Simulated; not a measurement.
Ca₃SiO₅: field gradients at two levels of theory

Cell: a Materials Project structure (computed, not necessarily an observed phase), taken as it stands.

Space group R3m:H (No. 160); a = 7.0898, c = 25.8095 Å, γ = 120.00°.

| site | Wyckoff | site symmetry | x | y | z |
| --- | --- | --- | --- | --- | --- |
| Ca1 | 9b | .m | 0.1748 | 0.8252 | 0.5628 |
| Ca4 | 9b | .m | 0.1580 | 0.8420 | 0.7839 |
| Ca7 | 9b | .m | 0.8415 | 0.1585 | 0.6635 |
| Si10 | 3a | 3m | 0.0000 | 0.0000 | 0.2320 |
| Si11 | 3a | 3m | 0.0000 | 0.0000 | 0.4447 |
| Si12 | 3a | 3m | 0.0000 | 0.0000 | 0.0109 |
| O13 | 9b | .m | 0.2060 | 0.7940 | 0.6581 |
| O16 | 9b | .m | 0.1258 | 0.8742 | 0.4672 |
| O19 | 9b | .m | 0.8749 | 0.1251 | 0.2554 |
| O22 | 3a | 3m | 0.0000 | 0.0000 | 0.3796 |
| O23 | 3a | 3m | 0.0000 | 0.0000 | 0.7252 |
| O24 | 3a | 3m | 0.0000 | 0.0000 | 0.0743 |
| O25 | 3a | 3m | 0.0000 | 0.0000 | 0.1692 |
| O26 | 3a | 3m | 0.0000 | 0.0000 | 0.5980 |
| O27 | 3a | 3m | 0.0000 | 0.0000 | 0.8496 |

One atom of each set is listed; the run and its k-mesh use a cell of 27 atoms with edges of 9.53, 9.53, 9.53 Å.

First run. Method: Kohn–Sham DFT, PBE, plane waves and PAW, scalar-relativistic, 420 eV cutoff, Γ-centred 4×4×4 k-points, Fermi–Dirac smearing 0.02 eV.

```tsv
site	V_zz (10²¹ V/m²)	η
Ca1	-5.25	0.10
Ca4	3.54	0.47
Ca7	-3.90	0.85
Si10	-1.37	0.00
Si11	0.54	0.00
O13	4.55	0.35
O16	3.99	0.06
O19	2.62	0.17
O22	4.73	0.00
O23	-0.63	0.00
O24	1.69	0.00
O25	1.77	0.00
O26	0.23	0.00
O27	0.58	0.00
```

Second run. The same atoms and settings, except that the functional is r2SCAN and the cutoff is 500 eV.

**Question.** Given the first result, estimate the second.

**Answer.** 

| site | V_zz | η | change of V_zz |
| --- | --- | --- | --- |
| Ca1 | -5.39 | 0.09 | -0.14 |
| Ca4 | 3.66 | 0.47 | +0.12 |
| Ca7 | -4.00 | 0.86 | -0.10 |
| Si10 | -1.38 | 0.00 | -0.01 |
| Si11 | 0.55 | 0.00 | +0.01 |
| O13 | 4.47 | 0.38 | -0.08 |
| O16 | 3.87 | 0.06 | -0.12 |
| O19 | 2.55 | 0.14 | -0.07 |
| O22 | 4.63 | 0.00 | -0.10 |
| O23 | -0.82 | 0.00 | -0.19 |
| O24 | 1.43 | 0.00 | -0.26 |
| O25 | 1.49 | 0.00 | -0.28 |
| O26 | 0.33 | 0.00 | +0.10 |
| O27 | 0.61 | 0.00 | +0.03 |

The largest change of V_zz is on O25, from 1.77 to 1.49. In per cent, |V_zz| changes by +2 to +3 on Ca, +1 to +2 on Si, -16 to +29 on O (all sites that start above 0.5). The table leaves out 1 of the 15 sites, with |V_zz| up to 0.20; their tensors move by 0.02 at most along any direction. The statements above cover all sites.

For the second run: The largest force is 0.5 eV/Å, so the atoms aren't at the calculated equilibrium and relaxing them would move these values.

Timing: of two timed runs behind this (inputs of 27 atoms), the shorter took 1.9 min of wall time and the longer 3.8 min, on one thread of Arm Neoverse V1. Launch command: `dft run input.yaml --threads 1 --pin off --max-ram 2560MiB --backend cpu --events-out ev --progress --plain --runs-dir out`. The hosts were shared with other jobs. The program was a development build.
